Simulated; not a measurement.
Contact densities of BaGaGeH against volume

```
Ba Ga Ge H
1.0
     4.37580    0.00000    0.00000
    -2.18790    3.78955    0.00000
     0.00000    0.00000    5.26870
Ba Ga Ge H
1 1 1 1
Direct
  0.33333 0.66667 0.00000
  0.00000 0.00000 0.55060
  0.66667 0.33333 0.44630
  0.00000 0.00000 0.88300
```

Atom numbers follow the list: Ba1, Ga2, Ge3, H4.

The geometry is COD entry 4124024, unchecked; take it as a test cell.

No spin–orbit coupling, which matters for the heavy atoms here.

These are results of an electronic-structure code, DFT, PBEsol, all-electron PAW with datasets made for the crystal, scalar-relativistic, not measurements.

Settings: a Γ-centred 8×8×6 k mesh, Fermi–Dirac smearing of 0.02 eV, cutoff 360 eV (chosen by the program for this cell), no spin polarisation.

The contact density is the mean electron density over the nuclear volume; its changes set Mössbauer isomer shifts. Changes below are taken from the unscaled cell, where it is 2.06226e+06 e/Å³ at Ba1, 187121 e/Å³ at Ga2, 209920 e/Å³ at Ge3, 2.69702 e/Å³ at H4.

Volumes at which the program chose other datasets or cutoffs are left out.

The datasets are made afresh for each cell, so very small changes are uncertain. Scalar relativity leaves out the p1/2 density at heavy nuclei.

Q: Does compression raise or lower the contact density at Ga2?

A: It lowers it, by 0.99 e/Å³ over the whole range.

Q: Tabulate the changes with volume.

A: 
```tsv
V/V(cell)	P (GPa)	Δρ(0) Ba1 (e/Å³)	Δρ(0) Ga2 (e/Å³)	Δρ(0) Ge3 (e/Å³)	Δρ(0) H4 (e/Å³)	Vzz Ba1 (10²¹ V/m²)	Vzz Ga2 (10²¹ V/m²)	Vzz Ge3 (10²¹ V/m²)	Vzz H4 (10²¹ V/m²)
0.9600	-1.0	0.70	-0.99	-1.61	0.03	4.92	2.30	-7.80	0.38
0.9800	-1.9	0.34	-0.57	-0.88	0.02	4.83	2.26	-7.95	0.36
0.9900	-2.3	0.17	-0.30	-0.46	0.01	4.79	2.24	-8.01	0.35
1.0000	-2.7	0.00	0.00	0.00	0.00	4.74	2.21	-8.07	0.35
```

Cost: 4 timed runs behind this (inputs of 4 atoms) needed 42 to 89 s of wall time each, on one thread of Arm Neoverse V2 or Intel Xeon at 2.5 GHz (Skylake/Cascade Lake). Launch command: `dft run input.yaml --threads 1 --pin off --max-ram 4096MiB --backend cpu --events-out ev --progress --plain --runs-dir out`. The hosts were shared with other jobs. The program was a development build.
